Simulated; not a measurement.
# TaCo3: the effect of fixed moment

TaCo3:

```
Ta Co
1.0
     3.67000    0.00000    0.00000
     0.00000    3.67000    0.00000
     0.00000    0.00000    3.67000
Ta Co
1 3
Direct
  0.00000 0.00000 0.00000
  0.50000 0.50000 0.00000
  0.50000 0.00000 0.50000
  0.00000 0.50000 0.50000
```

Alike in all runs:

```yaml
Program: an electronic-structure code
Task: single point
Functional: PBEsol
Potentials_or_basis: built-in PAW
Cutoff: "420 eV (not typed: the program's choice for these potentials)"
k_mesh: 6 × 6 × 6
Occupations: fermi-dirac, width 0.05 eV
```

| fixed moment | spin | starting moments | energy over the lowest run (meV/atom) | pressure (GPa) |
| --- | --- | --- | --- | --- |
| 0 | collinear spin, program default start | - | 0.0 | -15.7 |
| 1.5 | collinear spin, ferromagnetic start | [0.0, 0.5, 0.5, 0.5] μB | 4.4 | -14.0 |
| 3 | collinear spin, ferromagnetic start | [0.0, 1.0, 1.0, 1.0] μB | 148.4 | -8.7 |
| 4.5 | collinear spin, ferromagnetic start | [0.0, 1.5, 1.5, 1.5] μB | 359.7 | -1.0 |
| 6 | collinear spin, ferromagnetic start | [0.0, 2.0, 2.0, 2.0] μB | ? | ? |
| 7.5 | collinear spin, ferromagnetic start | [0.0, 2.5, 2.5, 2.5] μB | 870.3 | 14.8 |
| 9 | collinear spin, ferromagnetic start | [0.0, 3.0, 3.0, 3.0] μB | 1257.4 | 23.2 |
| 12 | collinear spin, ferromagnetic start | [0.0, 4.0, 4.0, 4.0] μB | 2838.4 | 49.2 |

Question: What does the run with fixed moment 6 give?

Answer: Energy over the lowest run 587.7 meV/atom; pressure 6.9 GPa.

Worked out: A parabola through the other rows of the energy over the lowest run, of slope 224 meV/atom per unit of fixed moment there, gives 523.9 meV/atom, against the run's 587.7. A parabola through the other rows of the pressure, of slope 5.43 GPa per unit of fixed moment there, gives 5.3 GPa, against the run's 6.9.

Caveats: the total moment is fixed, so each spin has its own Fermi level; the PAW data sets come from PBE, with cores solved anew for the run's functional, which leaves a small shift of forces and pressure; the thresholds are loose for stress; the pressure on the cell as given is tens of GPa (some runs).

Cost: 8 timed runs behind this (PBEsol single point; inputs of 4 atoms) needed 0.94 to 2.2 s of wall time each (median 1.9 s), on 2 threads of Intel Xeon 6975P-C (Granite Rapids). Launch command: `dft run input.yaml --threads 2 --pin off --max-ram 5632MiB --backend cpu --events-out ev --progress --plain --runs-dir out`. The hosts were shared, so the times are rough. The program was a development build.
